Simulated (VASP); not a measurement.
# BaO: convergence, self-consistent run

BaO, Fm-3m (no. 225), 2 atoms in the cell. LAK; PAW potentials Ba_sv, O (PBE set). VASP 6.6.1.

Wanted: energy within 0.2 meV/atom; levels at the zone centre within 0.003 eV.

What the run is for: comparing ways to start.

Levels at the zone centre: counted from the valence top at that point.

POSCAR:
```
BaO
1.0
    0.0000000000      2.7500000000      2.7500000000
    2.7500000000      0.0000000000      2.7500000000
    2.7500000000      2.7500000000      0.0000000000
Ba O
1 1
Direct
    0.0000000000      0.0000000000      0.0000000000
    0.5000000000      0.5000000000      0.5000000000
```

## How the run starts

| How the run starts | Energy less reference (meV/atom) | Levels at the zone centre, largest deviation (eV) |
|---|---|---|
| from scratch: 23 SCF iterations | 0.00 | 0.0000 |
| PBE orbitals (WAVECAR): 13 + 9 SCF iterations (time of both runs) | 0.00 | 0.0011 |
| PBE density (CHGCAR): 13 + 20 SCF iterations (time of both runs) | 0.00 | 0.0003 |
| loose PBE orbitals: 11 + 9 SCF iterations (time of both runs) | 0.00 | 0.0011 |

Chosen: loose PBE orbitals: 11 + 9 SCF iterations (time of both runs); it ran faster than the first row here, though the host's load varied.

## All choices together

| Input | Energy less reference (meV/atom) | Levels at the zone centre, largest deviation (eV) |
|---|---|---|
| chosen settings | 0.00 | 0.0011 |
| reference settings throughout | 0.00 | 0.0000 |

The tolerance is met.

Values of the reference run: Levels at the zone centre: 0, 0, 4.879 eV from the valence top at Gamma.

## The input

INCAR.step1:
```
  ALGO = Normal
  EDIFF = 0.001
  EFERMI = MIDGAP
  ENCUT = 580
  GGA = PE
  GGA_COMPAT = F
  ISIF = 2
  ISMEAR = 0
  LASPH = T
  LCHARG = T
  LREAL = F
  LWAVE = T
  NELM = 120
  PREC = Accurate
  SIGMA = 0.03
```

INCAR.step2, as INCAR.step1 but for:
```
- EDIFF = 0.001
- GGA = PE
- LCHARG = T
- LWAVE = T
+ EDIFF = 1E-6
+ ISTART = 1
+ LCHARG = F
+ LMIXTAU = T
+ LWAVE = F
+ METAGGA = LAK
```

KPOINTS:
```
k-points
0
Gamma
  8 8 8
```

Commands (each step's output is kept before the next begins):
```
cat potpaw_PBE.64/Ba_sv/POTCAR potpaw_PBE.64/O/POTCAR > POTCAR
cp INCAR.step1 INCAR
mpirun -np 1 vasp_std > vasp.out
cp INCAR.step2 INCAR
mpirun -np 1 vasp_std > vasp.out
```

The chosen input took VASP 6.6.1 47 s on 1 core (Intel Xeon Platinum 8259CL @ 2.50GHz (Skylake/Cascade Lake)), a shared host.
